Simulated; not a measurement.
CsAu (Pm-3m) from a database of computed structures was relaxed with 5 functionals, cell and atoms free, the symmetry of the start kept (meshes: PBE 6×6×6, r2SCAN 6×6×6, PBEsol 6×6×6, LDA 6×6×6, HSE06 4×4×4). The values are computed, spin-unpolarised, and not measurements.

The LDA result:
```cif
data_structure
_symmetry_space_group_name_H-M 'P 1'
_symmetry_Int_Tables_number 1
_cell_length_a 4.0466
_cell_length_b 4.0466
_cell_length_c 4.0466
_cell_angle_alpha 90.000
_cell_angle_beta 90.000
_cell_angle_gamma 90.000
_cell_volume 66.26
loop_
_atom_site_label
_atom_site_type_symbol
_atom_site_fract_x
_atom_site_fract_y
_atom_site_fract_z
_atom_site_occupancy
Cs1 Cs 0.00000 0.00000 0.00000 1
Au1 Au 0.50000 0.50000 0.50000 1
```

Space group Pm-3m (No. 221), cubic; conventional cell a = 4.047 Å, 33.13 Å³ an atom. Cs is surrounded by 8 Au at 3.50 Å; Au is surrounded by 8 Cs at 3.50 Å.

Question: Order the functionals by the relaxed volume, smallest first.
A. PBEsol
B. PBE
C. LDA
D. HSE06
E. r2SCAN

Answer: C (33.13 Å³/atom), A (36.11 Å³/atom), E (39.11 Å³/atom), B (41.63 Å³/atom), D (42.24 Å³/atom).

Question: What lattice does PBE give?

Answer: a = 4.367 Å; the volume differs by +25.7 % from LDA's. Cs has 8 Au at 3.78 Å; Au has 8 Cs at 3.78 Å.

Question: How does the cell change with PBEsol?

Answer: a = 4.164 Å; the volume differs by +9.0 % from LDA's. Cs is surrounded by 8 Au at 3.61 Å; Au is surrounded by 8 Cs at 3.61 Å.

Question: Held at the r2SCAN cell, what mean stress do LDA and PBE find, and does its sign point to their own minimum?

Answer: Yes. LDA -2.26 GPa, and its relaxed volume is -15.3 % from r2SCAN's; PBE +0.81 GPa, and its relaxed volume is +6.5 % from r2SCAN's. Compression counts positive, so a positive stress asks for a larger cell.

Wall time of the runs with 2 atoms in the input: LDA single point, 2 s; PBE band structure, 3.1 s; PBE relaxation, 5.5 s; LDA relaxation, 5.6 s; PBEsol relaxation, 8.5 s; r2SCAN relaxation, 17 s; HSE06 relaxation, 2.3 min. They ran on 2 threads of Arm Neoverse N1. Launch command: `dft run input.yaml --threads 2 --pin off --max-ram 2211MiB --backend cpu --events-out ev --progress --plain --runs-dir out`. The times give a sense of scale, and aren't a controlled comparison. The hosts were shared, and the program was a development build.
